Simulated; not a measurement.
The cell comes from COD entry 2106251, which wasn't checked; take it as a given geometry.

A run of the program printed the following.

```
Warning: crystal.symmetry: narrowed to the stabiliser of the k-point mesh — unitary ops 16 → 4; excluded 12 operations that carry a point of the 7×7×9 mesh (shift [0, 0, 0]) off the mesh (the run samples exactly the mesh kpoints.mp_grid names, as under crystal.symmetry.detect: false, and its converged state has the mesh's symmetry, not the crystal's; ε∞, the Born charges and the force constants of a linear response (`dielectric:` by the response, `phonons.method: dfpt`) are averaged over those of the crystal's operations that the state keeps within a tolerance, where `mesh_tensors`, `unaveraged_element` or `gamma_mean_max_change_ev_ang2` stands beside them; a row that `dielectric.field_direction` solves alone is averaged likewise, with nothing beside; a Γ-centred mesh of equal divisions is mapped onto itself by every operation and keeps the whole group, as does a half-shifted one under kpoints.further_shifts: images)
Th: projections on atomic orbitals take those of the free atom 1s2 2s2 2p6 3s2 3p6 3d10 4s2 4p6 4d10 4f14 5s2 5p6 5d10 5f0 6s2 6p6 6d2 7s2, of charge +0.00 (hamiltonian.pseudopotentials.projection_atoms)
Sb: projections on atomic orbitals take those of the free atom 1s2 2s2 2p6 3s2 3p6 3d10 4s2 4p6 4d10 5s2 5p3, of charge +0.00 (hamiltonian.pseudopotentials.projection_atoms)
N: projections on atomic orbitals take those of the free atom 1s2 2s2 2p3, of charge +0.00 (hamiltonian.pseudopotentials.projection_atoms)
LAPW: plane waves up to 8.550 Å⁻¹, error target 1.0e-3 eV per atom; small_component_spin mean_spin; N in spheres of 1.061 Å, 7 of its electrons in bands, Dirac shells []; Sb in spheres of 1.349 Å, 23 of its electrons in bands, Dirac shells []; Th in spheres of 1.332 Å, 44 of its electrons in bands, Dirac shells []
Engine: dft
Pseudopotentials: kind: all_electron
Pseudopotential: Th, LAPW, valence charge 44, Koelling and Harmon's equation, gaussian nucleus
Pseudopotential: Sb, LAPW, valence charge 23, Koelling and Harmon's equation, gaussian nucleus
Pseudopotential: N, LAPW, valence charge 7, Koelling and Harmon's equation, gaussian nucleus
Functional definition: PBE
  parameter kappa = 0.804
  parameter beta = 0.06672455060314922
  exchange = pbe_x(kappa = kappa, mu = beta*pi^2/3)
  correlation = pbe_c(beta = beta)
Crystal: 5 atoms, lattice volume = 111.236 Å³
Basis set: ecut = 278.5301398719093 eV, 1175 PW (Γ), FFT grids on a1+a3, a2+a3, a3, exchange–correlation at level 2
Bands: 75, of which v1, the nominal top of the filled ones, is band 63 counted from 1 (62 counted from 0)
Symmetry: 4 space group operations
k-points: 128 of 441
Non-local potential: Th, projectors of the file, none
Non-local potential: Sb, projectors of the file, none
Non-local potential: N, projectors of the file, none
Initial density: superposition of atomic densities (chi_scale 0.1, normalization cell, long waves kept (reshape's long-wave potential 0.15 eV rms))
Initial wavefunctions: plane waves of lowest kinetic energy (no species holds an atomic orbital)
Functional: x = pbe(κ = 0.804, μ = 0.2195149727645171), c = pbe(β = 0.06672455060314922)
iter 1 solved again at ethr=1.84e-2 eV; its pass at ethr=1.00e-1 eV (dr2=2.30e1 eV) is discarded
SCF iter   1: F=—  HF=-1617968.778419 eV  |F-HF|=—  |Δ(HF+E_count)|=         —  Δρ=8.82e-2  dr2=2.30e1  ethr=1.84e-2  ⟨swp⟩=2.0  Hψ=57369  notcnv=0
preconditioner: auto → Resta (q_TF=auto, 2.782 Å⁻¹)  ε∞=3.7  [insulator: Δε(μ)=0.030 eV  Ē_g=12.761 eV  σ=0.010 eV  W_gap=0.64  n_scr=34 (ndim 8)  ℏωp=20.8 eV  f_vac=0.000  D(μ)=0.79/eV (n_scr^D=2)  ε∞_Penn≈3.7]
iter 2 solved again at ethr=1.39e-3 eV; its pass at ethr=1.84e-2 eV (dr2=1.74e0 eV) is discarded
SCF iter   2: F=—  HF=-1617962.685707 eV  |F-HF|=—  |Δ(HF+E_count)|=    6.09e0  Δρ=3.41e-2  dr2=1.74e0  ethr=1.39e-3  ⟨swp⟩=2.0  Hψ=49614  notcnv=0
preconditioner: auto → Kerker (q_TF=auto, 2.782 Å⁻¹)  [metal: Δε(μ)=0.000 eV  Ē_g=11.085 eV  σ=0.010 eV  W_gap=0.00  n_scr=34 (ndim 8)  ℏωp=20.8 eV  f_vac=0.000  D(μ)=6.34/eV (n_scr^D=54)]
SCF iter   3: F=—  HF=-1617961.841867 eV  |F-HF|=—  |Δ(HF+E_count)|=   8.44e-1  Δρ=2.87e-2  dr2=3.10e0  ethr=1.39e-3  ⟨swp⟩=3.0  Hψ=30873  notcnv=0
SCF iter   4: F=—  HF=-1617961.297882 eV  |F-HF|=—  |Δ(HF+E_count)|=         —  Δρ=8.21e-3  dr2=2.65e-1  ethr=1.39e-3  ⟨swp⟩=3.0  Hψ=28435  notcnv=0
the basis was enlarged: its passes take 1.6 MiB over the memory plan, 2 of 2 planned eigensolver slots
SCF iter   5: F=—  HF=-1617961.277710 eV  |F-HF|=—  |Δ(HF+E_count)|=   2.02e-2  Δρ=5.71e-3  dr2=6.07e-2  ethr=2.12e-4  ⟨swp⟩=3.0  Hψ=32448  notcnv=0
SCF iter   6: F=—  HF=-1617961.272785 eV  |F-HF|=—  |Δ(HF+E_count)|=   4.93e-3  Δρ=2.03e-3  dr2=1.76e-2  ethr=4.86e-5  ⟨swp⟩=2.9  Hψ=30854  notcnv=0
SCF iter   7: F=—  HF=-1617961.271595 eV  |F-HF|=—  |Δ(HF+E_count)|=   1.19e-3  Δρ=1.39e-3  dr2=1.16e-2  ethr=1.41e-5  ⟨swp⟩=2.0  Hψ=30592  notcnv=0
SCF iter   8: F=—  HF=-1617961.270210 eV  |F-HF|=—  |Δ(HF+E_count)|=   1.38e-3  Δρ=3.50e-4  dr2=1.99e-4  ethr=9.28e-6  ⟨swp⟩=2.9  Hψ=30789  notcnv=0
SCF iter   9: F=—  HF=-1617961.270185 eV  |F-HF|=—  |Δ(HF+E_count)|=   2.48e-5  Δρ=1.37e-4  dr2=2.82e-5  ethr=1.59e-7  ⟨swp⟩=3.0  Hψ=29328  notcnv=0
SCF iter  10: F=—  HF=-1617961.270182 eV  |F-HF|=—  |Δ(HF+E_count)|=   3.46e-6  Δρ=4.72e-5  dr2=7.36e-6  ethr=2.26e-8  ⟨swp⟩=3.0  Hψ=29385  notcnv=0
SCF iter  11: F=—  HF=-1617961.270178 eV  |F-HF|=—  |Δ(HF+E_count)|=   4.03e-6  Δρ=4.17e-5  dr2=8.35e-6  ethr=5.89e-9  ⟨swp⟩=2.0  Hψ=29004  notcnv=0
SCF iter  12: F=—  HF=-1617961.270177 eV  |F-HF|=—  |Δ(HF+E_count)|=   5.15e-7  Δρ=1.14e-5  dr2=4.07e-7  ethr=5.89e-9  ⟨swp⟩=2.2  Hψ=29042  notcnv=0
SCF iter  13: F=-1617961.270177 eV  HF=-1617961.270177 eV  |F-HF|=2.68e-8  |Δ(HF+E_count)|=   4.28e-8  Δρ=3.88e-6  dr2=3.41e-8  ethr=3.25e-10  ⟨swp⟩=3.0  Hψ=29680  notcnv=0
SCF 1 converged in 13 iterations: F = -1617961.270177 eV  dr2 = 3.41e-8
NSCF: frozen V_eff on 65 k-points
SCF converged after 13 iterations
Free energy (F): -1617961.270177 eV
Harris-Foulkes:  -1617961.270177 eV  (|F-HF|=2.68e-8)
Internal energy: -1617961.269086 eV  (E = F + TS)
E sigma→0 (E₀):  -1617961.269632 eV
Entropy (-TS):   -0.001091 eV (-0.218 meV/atom)
Fermi energy:    15.652751 eV
--- Per-component energies (eV) ---
  E_band       = -15036.920976
  E_kinetic    = 1906613.924404
  E_xc         = -29896.223440
  E_electrostatic = -3494678.970051  (all electrons and nuclei)
  E_smearing   = -0.001091  (= −TS)
  E_closure    = 0.000000  (closes the sum)
  E_atoms      = -1617918.714797  (free atoms, spherical and without spin; not in F)
  Σ components = -1617961.270177   (vs F -1617961.270177, Δ=0.00e0)
  Basis errors (estimates in eV, not in F): energy 5.7e-4 per atom: plane waves 5.2e-4 (2.9e-4 summed), levels above the bands 5.5e-188, relativity 5.9e-8, radial functions 5.0e-5, core shells 4.6e-8; eigenvalues (radial functions only) 2.5e-6; not estimated: angular momenta, meshes, grids; target (lapw.basis_error) 1.0e-3; muffin-tin radii N 1.061 Å, Sb 1.349 Å, Th 1.332 Å
--- Forces (eV/Å), atoms counted from 1 ---
  atom   1  Th    -0.00695364    -0.00695364    -2.77841309
  atom   2  Th     0.00695364     0.00695364     2.77841309
  atom   3  Sb    -0.00000000    -0.00000000     0.00000000
  atom   4  N      0.00624051    -0.00624051     0.00000000
  atom   5  N     -0.00624051     0.00624051     0.00000000
  max |Σ_I F_I| component: 4.44e-16 eV/Å
--- Stress (GPa, compression-positive) ---
       -3.707325      -0.084156      -0.006476
       -0.084156      -3.707325      -0.006476
       -0.006476      -0.006476      -5.113653
  P = ⅓ Tr σ = -4.1761 GPa (-41.761 kbar)
--- Band table (eV; the first three rows and the last of 128) ---
  k-point 0: bands = ["-359.0486", "-359.0486", "-305.1875", "-305.1875", "-305.1793", "-305.1793", "-305.1790", "-305.1790", "-305.1634", "-305.1634", "-305.1506", "-305.1506", "-305.1441", "-305.1441", "-305.1441", "-305.1441", "-258.4351", "-258.4351", "-166.2528", "-166.2528", "-166.2135", "-166.2135", "-166.2124", "-166.2124", "-127.4755", "-80.4765", "-80.4763", "-80.3716", "-66.8636", "-66.8636", "-66.8364", "-66.8362", "-66.8356", "-66.8354", "-66.8250", "-66.8249", "-66.8081", "-66.8080", "-22.4812", "-22.3911", "-12.3097", "-12.3031", "-12.2209", "-12.2207", "-12.1811", "-1.9410", "-0.5917", "-0.5911", "-0.2492", "-0.1816", "-0.1809", "3.3849", "4.1803", "7.2869", "11.5027", "12.7139", "13.0808", "13.0823", "14.4795", "14.4804", "15.4719", "16.4414", "16.4417", "17.0366", "17.8522", "18.0255", "18.9415", "19.2668", "19.2671", "19.4499", "19.5671", "19.6366", "19.6373", "19.7184", "19.7191"]
  k-point 1: bands = ["-359.0486", "-359.0486", "-305.1875", "-305.1875", "-305.1793", "-305.1793", "-305.1790", "-305.1790", "-305.1634", "-305.1634", "-305.1506", "-305.1506", "-305.1441", "-305.1441", "-305.1441", "-305.1441", "-258.4351", "-258.4351", "-166.2528", "-166.2528", "-166.2135", "-166.2135", "-166.2124", "-166.2124", "-127.4755", "-80.4765", "-80.4763", "-80.3716", "-66.8636", "-66.8636", "-66.8364", "-66.8362", "-66.8356", "-66.8354", "-66.8250", "-66.8249", "-66.8080", "-66.8080", "-22.4713", "-22.3911", "-12.3103", "-12.3015", "-12.2212", "-12.2208", "-12.1804", "-1.9293", "-0.8239", "-0.6719", "-0.3133", "-0.2356", "-0.2093", "3.6871", "4.4264", "7.2392", "11.7943", "12.8420", "13.0752", "13.1699", "14.3836", "14.4736", "15.4581", "15.5678", "15.9011", "17.3825", "18.1506", "18.4663", "18.8404", "18.8894", "19.2589", "19.3184", "19.5564", "19.6143", "19.6179", "19.7376", "19.7716"]
  k-point 2: bands = ["-359.0486", "-359.0486", "-305.1875", "-305.1875", "-305.1793", "-305.1793", "-305.1790", "-305.1790", "-305.1634", "-305.1634", "-305.1506", "-305.1506", "-305.1441", "-305.1441", "-305.1441", "-305.1441", "-258.4351", "-258.4351", "-166.2528", "-166.2528", "-166.2135", "-166.2135", "-166.2124", "-166.2124", "-127.4755", "-80.4765", "-80.4763", "-80.3716", "-66.8636", "-66.8636", "-66.8363", "-66.8363", "-66.8356", "-66.8354", "-66.8250", "-66.8249", "-66.8080", "-66.8080", "-22.4462", "-22.3912", "-12.3120", "-12.2972", "-12.2220", "-12.2214", "-12.1788", "-1.9269", "-1.3030", "-0.7704", "-0.5441", "-0.3707", "-0.2113", "4.3273", "4.8634", "7.3001", "12.5371", "13.1584", "13.2108", "13.4923", "13.7977", "14.1354", "14.5122", "15.0792", "15.5855", "17.6969", "18.4396", "18.5008", "18.6372", "19.0727", "19.4059", "19.4268", "19.4727", "19.5831", "19.6011", "19.6811", "19.8797"]
  k-point 127: bands = ["-359.0486", "-359.0486", "-305.1875", "-305.1875", "-305.1793", "-305.1793", "-305.1790", "-305.1790", "-305.1634", "-305.1634", "-305.1506", "-305.1506", "-305.1441", "-305.1441", "-305.1441", "-305.1441", "-258.4351", "-258.4351", "-166.2528", "-166.2528", "-166.2135", "-166.2135", "-166.2124", "-166.2124", "-127.4755", "-80.4765", "-80.4763", "-80.3716", "-66.8637", "-66.8636", "-66.8364", "-66.8362", "-66.8356", "-66.8354", "-66.8250", "-66.8249", "-66.8081", "-66.8080", "-22.4695", "-22.3964", "-12.3101", "-12.3020", "-12.2212", "-12.2207", "-12.1806", "-1.8213", "-0.8644", "-0.5924", "-0.4221", "-0.2435", "-0.1695", "3.5789", "4.6200", "6.9782", "12.4674", "12.8519", "12.9601", "13.0069", "13.6930", "14.6851", "15.1282", "15.2420", "16.0331", "17.4209", "18.0143", "18.6078", "19.0289", "19.1671", "19.2120", "19.4033", "19.4889", "19.5081", "19.8171", "20.0011", "20.0467"]
--- Löwdin populations: 5 sites ---
  site symbol       q [e]
     0     Th     89.3122
     1     Th     89.3122
     2     Sb     51.3254
     3      N      7.4865
     4      N      7.4865
  spilling = 0.000315 (of n_electrons = 245.000000)
```

The cell and starting positions:

```
CELL_PARAMETERS angstrom
-2.02450 2.02450 6.78500
2.02450 -2.02450 6.78500
2.02450 2.02450 -6.78500
ATOMIC_POSITIONS crystal
Th 0.34400 0.34400 0.00000
Th 0.65600 0.65600 0.00000
Sb 0.00000 0.00000 0.00000
N 0.25000 0.75000 0.50000
N 0.75000 0.25000 0.50000
```

Parts of the input that the log doesn't repeat:

```yaml
  band_path:
    path:
      - [0.0, 0.0, 0.0]
      - [0.0, 0.0, 0.5]
      - [0.25, 0.25, 0.25]
      - [0.0, 0.5, 0.0]
      - [0.0, 0.0, 0.0]
      - [0.5, 0.5, -0.5]
      - [0.2722574736, 0.7277425264, -0.2722574736]
      - [-0.2722574736, 0.2722574736, 0.2722574736]
      - [0.0, 0.0, 0.0]
    npoints: 8
output:
  forces: true
  stress: true
  eigenvalues: true
  fatbands: true
  populations: true
  dos: { projected: true, de: 0.2, e_range: [-14, 8] }
```

(1) Write the input that produced this log.

Results:

(1) 
```yaml
crystal:
  lattice:
    - [-2.0245, 2.0245, 6.785]
    - [2.0245, -2.0245, 6.785]
    - [2.0245, 2.0245, -6.785]
  atoms:
    - { symbol: Th, position: [0.344, 0.344, 0.0] }
    - { symbol: Th, position: [0.656, 0.656, 0.0] }
    - { symbol: Sb, position: [0.0, 0.0, 0.0] }
    - { symbol: "N", position: [0.25, 0.75, 0.5] }
    - { symbol: "N", position: [0.75, 0.25, 0.5] }
kpoints:
  mp_grid: { grid: [7, 7, 9] }
  band_path:
    path:
      - [0.0, 0.0, 0.0]
      - [0.0, 0.0, 0.5]
      - [0.25, 0.25, 0.25]
      - [0.0, 0.5, 0.0]
      - [0.0, 0.0, 0.0]
      - [0.5, 0.5, -0.5]
      - [0.2722574736, 0.7277425264, -0.2722574736]
      - [-0.2722574736, 0.2722574736, 0.2722574736]
      - [0.0, 0.0, 0.0]
    npoints: 8
scf:
  occupations: { method: fermi_dirac, width: 0.01 }
hamiltonian:
  xc: pbe
  pseudopotentials: { kind: all_electron, lapw: { basis_error: 0.001 } }
output:
  forces: true
  stress: true
  eigenvalues: true
  fatbands: true
  populations: true
  dos: { projected: true, de: 0.2, e_range: [-14, 8] }
```
This is the input that was run; digits and keys that the log doesn't show could differ in an equivalent one.

Cost: the run behind this (5 atoms in its input) took 2.7 min on 2 threads (processor not recorded). The program was a development build.
